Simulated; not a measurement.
Input of a run:

File input.yaml:

```yaml
crystal:
  lattice:
    - [3.3211509288, 0.0, 0.0]
    - [-1.6605754644, 2.8762010742, 0.0]
    - [0.0, 0.0, 36.0444960177]
  atoms:
    - { symbol: Mo, position: [0.3333333333, 0.6666666667, 0.09443561] }
    - { symbol: Mo, position: [0.3333333333, 0.6666666667, 0.71745769] }
    - { symbol: Mo, position: [0.6666666667, 0.3333333333, 0.28254231] }
    - { symbol: Mo, position: [0.6666666667, 0.3333333333, 0.90556439] }
    - { symbol: Se, position: [0.6666666667, 0.3333333333, 0.04853547] }
    - { symbol: Se, position: [0.6666666667, 0.3333333333, 0.67161691] }
    - { symbol: Se, position: [0.3333333333, 0.6666666667, 0.2366364] }
    - { symbol: Se, position: [0.3333333333, 0.6666666667, 0.85966561] }
    - { symbol: Se, position: [0.6666666667, 0.3333333333, 0.14033439] }
    - { symbol: Se, position: [0.6666666667, 0.3333333333, 0.7633636] }
    - { symbol: Se, position: [0.3333333333, 0.6666666667, 0.32838309] }
    - { symbol: Se, position: [0.3333333333, 0.6666666667, 0.95146453] }
hamiltonian:
  xc: rpbe
  pseudopotentials: { kind: paw }
  dispersion: d4
kpoints:
  mp_grid: { grid: [9, 9, 1] }
scf:
  occupations: { method: fermi_dirac, width: 0.05 }
output:
  forces: true
  stress: true
  eigenvalues: true
relax:
  f_tol: 0.01
  max_steps: 40
  cell: { stress_tol: 0.05 }
```

Potentials or basis: built-in PAW.

Command:

```bash
$ dft run input.yaml --threads 4 --pin off --max-ram 11264MiB --backend cpu --events-out ev --progress --plain --runs-dir out
```

Question: Estimate the relaxed volume.

Answer: 25.97 Å³/atom.

Question: Predict the space group after relaxing (to 0.05 Å).

Answer: P-3m1 (No. 164).

Question: What does it give for the relaxed cell?

Answer: a = 3.261 Å, b = 3.261 Å, c = 33.851 Å, α = 90.00°, β = 90.00°, γ = 120.00°.

Question: What does it give for the band gap on the k mesh?

Answer: 0.89 eV, indirect (least direct gap 1.52 eV).

Final structure:
```cif
data_structure
_symmetry_space_group_name_H-M 'P 1'
_symmetry_Int_Tables_number 1
_cell_length_a 3.2605
_cell_length_b 3.2605
_cell_length_c 33.8511
_cell_angle_alpha 90.000
_cell_angle_beta 90.000
_cell_angle_gamma 120.000
_cell_volume 311.65
loop_
_atom_site_label
_atom_site_type_symbol
_atom_site_fract_x
_atom_site_fract_y
_atom_site_fract_z
_atom_site_occupancy
Mo1 Mo 0.33333 0.66667 0.09230 1
Mo2 Mo 0.33333 0.66667 0.72309 1
Mo3 Mo 0.66667 0.33333 0.27691 1
Mo4 Mo 0.66667 0.33333 0.90770 1
Se1 Se 0.66667 0.33333 0.04269 1
Se2 Se 0.66667 0.33333 0.67346 1
Se3 Se 0.33333 0.66667 0.22728 1
Se4 Se 0.33333 0.66667 0.85809 1
Se5 Se 0.66667 0.33333 0.14191 1
Se6 Se 0.66667 0.33333 0.77272 1
Se7 Se 0.33333 0.66667 0.32654 1
Se8 Se 0.33333 0.66667 0.95731 1
```

Caveat: odd divisions of the mesh miss points on the zone boundary, where band edges often lie, so the gap on the mesh can be too wide; the plane-wave basis is chosen anew once the cell has moved, so the energies of steps on either side of that aren't comparable; the PAW data sets come from PBE, with cores solved anew for the run's functional, which leaves a small shift of forces and pressure. A hybrid or GW would open this gap; RPBE tends to underestimate it.

Cost: a run of the RPBE+D4 cell relaxation behind this (12 atoms in its input) took 59 s on 4 threads of Arm Neoverse V1, with a peak memory of 1.2 GiB. The host was shared, so the time is rough. The program was a development build.
